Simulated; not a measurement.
# GdIn: pressure against volume

The task here is to estimate one member of a computed series from the others.

Method: DFT PBEsol, scalar-relativistic.

### The system as given

Symmetry: Pm-3m, No. 221, cubic system. The conventional cell has a = 3.800 Å, b = 3.800 Å, c = 3.800 Å, α = 90.00°, β = 90.00°, γ = 90.00°. Gd (site symmetry m-3m) is surrounded by 8 In at 3.29 Å. Around In (site symmetry m-3m) lie 8 Gd at 3.29 Å.

As a file:

```cif
data_structure
_symmetry_space_group_name_H-M 'P 1'
_symmetry_Int_Tables_number 1
_cell_length_a 3.7997
_cell_length_b 3.7997
_cell_length_c 3.7997
_cell_angle_alpha 90.000
_cell_angle_beta 90.000
_cell_angle_gamma 90.000
_cell_volume 54.86
loop_
_atom_site_label
_atom_site_type_symbol
_atom_site_fract_x
_atom_site_fract_y
_atom_site_fract_z
_atom_site_occupancy
Gd1 Gd 0.00000 0.00000 0.00000 1
In1 In 0.50000 0.50000 0.50000 1
```

Structure from a Materials Project entry, not relaxed further.

Atoms are numbered in the order of the input: Gd1, In2.

Set-up of the first run:

input.yaml reads:

```yaml
crystal:
  lattice:
    - [3.7227529735, 0.0, 0.0]
    - [0.0, 3.7227529735, 0.0]
    - [0.0, 0.0, 3.7227529735]
  atoms:
    - { symbol: Gd, position: [0.0, 0.0, 0.0], spin: 7.0 }
    - { symbol: In, position: [0.5, 0.5, 0.5] }
magnetization:
  spin_polarized: true
kpoints:
  mp_grid: { grid: [9, 9, 9] }
scf:
  occupations: { method: fermi_dirac, width: 0.05 }
hamiltonian:
  xc: pbesol
  pseudopotentials: { kind: all_electron, lapw: { basis_error: 0.001 } }
output:
  forces: true
  stress: true
  eigenvalues: true
```

Among the steps run: Volume × 0.9405, LAPW; Volume × 0.9405, PAW; Volume × 0.9405, crystal datasets; Volume × 0.97, LAPW; Volume × 0.97, PAW; Volume × 1.03, LAPW; Volume × 1.03, PAW; Volume × 1.06, LAPW; Volume × 1.06, PAW; Volume × 1.06, crystal datasets.

One of the session's tables, all rows but one given; the rest of the session is left out.

It belongs to the step «The equation of state». 

```
          method  volume (Å³/atom)  pressure (GPa)  moment Gd1 (μB)
            LAPW            25.797            1.06             7.12
            LAPW            26.606           -0.77             7.12
            LAPW            27.429               ?                ?
            LAPW            28.251           -3.70             7.13
            LAPW            29.074           -4.81             7.13
             PAW            25.797            1.05             7.05
             PAW            26.606           -0.77             7.06
             PAW            27.429           -2.37             7.06
             PAW            28.251           -3.70             7.06
             PAW            29.074           -4.82             7.06
crystal datasets            25.797            1.06             7.05
crystal datasets            27.429           -2.36             7.06
crystal datasets            29.074           -4.81             7.06
```

Q: Estimate the row for LAPW, 27.429 from the others.

**Answer.** pressure (GPa): -2.36; moment Gd1 (μB): 7.13.

To keep in mind: No U acts on the open f shell, so these are results of the method and may differ from the real material's. Other magnetic orders may lie lower; this is the state that the run reached. Warnings in the runs' records: gradients without spin orbit, crystal datasets made.

Cost: 13 timed runs behind this (inputs of 2 atoms) took 9.7 to 51 s of wall time each (median 32 s), on one thread (processor not recorded). The program was a development build.
